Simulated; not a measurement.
Ta2C: density of states with exchange-only PBE+U

Crystal: Ta2C.

```
Ta C
1.0
     3.10590    0.00000    0.00000
    -1.55295    2.68979    0.00000
     0.00000    0.00000    4.94640
Ta C
2 1
Cartesian
  1.5530 0.8966 3.6999
  0.0000 1.7932 1.2465
  0.0000 0.0000 0.0000
```

* Program: an electronic-structure code
* Task: density of states
* Functional: exchange-only PBE
* Potentials or basis: built-in PAW
* Cutoff: 550 eV
* Density cutoff: 2200 eV
* k mesh: 10 × 10 × 6
* Occupations: fermi-dirac, width 0.01 eV
* Spin: no spin polarisation
* Hubbard terms: Ta d U_eff = 5.0 eV
* Driver: chain
* Double counting: fll
* Hubbard projectors: ortho-atomic (the default)

```
Pressure                             : 31.1 GPa
Largest force                        : 1.244 eV/Å
Band gap on the k mesh               : none (metal or under the smearing width)
Density of states at the Fermi level : 0.60 states/eV per cell
```

Forces in eV/Å, atoms in the order of the input:
```
Ta   0.000  0.000 -1.244
Ta   0.000  0.000  1.244
C    0.000  0.000  0.000
```

Stress tensor (GPa, compression positive):
```
31.24  0.00  0.00
 0.00 31.24  0.00
 0.00  0.00 30.93
```

Levels at points of the mesh, in eV from the Fermi level:
| k point | band 11 | band 12 | band 13 | band 14 | band 15 | band 16 | band 17 | band 18 | band 19 | band 20 |
| --- | --- | --- | --- | --- | --- | --- | --- | --- | --- | --- |
| (0.00, 0.00, 0.00) | -3.95 | -3.95 | -3.63 | -0.21 | 0.32 | 0.32 | 1.20 | 1.20 | 2.47 | 2.49 |
| (0.00, 0.00, -0.50) | -4.21 | -4.21 | -2.02 | -2.01 | -0.08 | -0.08 | 2.63 | 2.63 | 3.62 | 3.62 |
| (0.00, -0.50, 0.00) | -4.71 | -4.29 | -3.48 | -2.10 | -0.62 | 3.09 | 3.42 | 4.19 | 4.77 | 4.96 |
| (0.00, -0.50, -0.50) | -4.96 | -3.89 | -2.42 | -1.52 | -1.43 | 1.31 | 1.35 | 4.37 | 4.58 | 4.79 |

States per cell in windows of 1 eV (zero at the Fermi level; states under -8 eV left out):
```tsv
from (eV)	total
-8.0	0.19
-7.0	1.75
-6.0	1.20
-5.0	2.72
-4.0	0.49
-3.0	2.39
-2.0	2.34
-1.0	0.92
0.0	1.16
1.0	1.64
2.0	2.14
3.0	2.62
4.0	2.63
5.0	2.05
6.0	1.31
7.0	0.45
```

Eigenvalues of the final occupation matrices:
```tsv
site	spin	trace	eigenvalues
site 1	1	1.91	0.31 0.31 0.41 0.44 0.44
site 2	1	1.91	0.31 0.31 0.41 0.44 0.44
```

Wall time 14 s on 2 threads of Arm Neoverse N1 (shared host), peak memory 0.63 GiB.

Caveat: the potentials were made for another functional, which shifts forces and pressure; the pressure on the cell as given is tens of GPa; U without spin polarisation on a metal has little footing; the U is typed as a test and isn't derived for this compound. The run has no spin-orbit coupling, so splittings on Ta are missing.
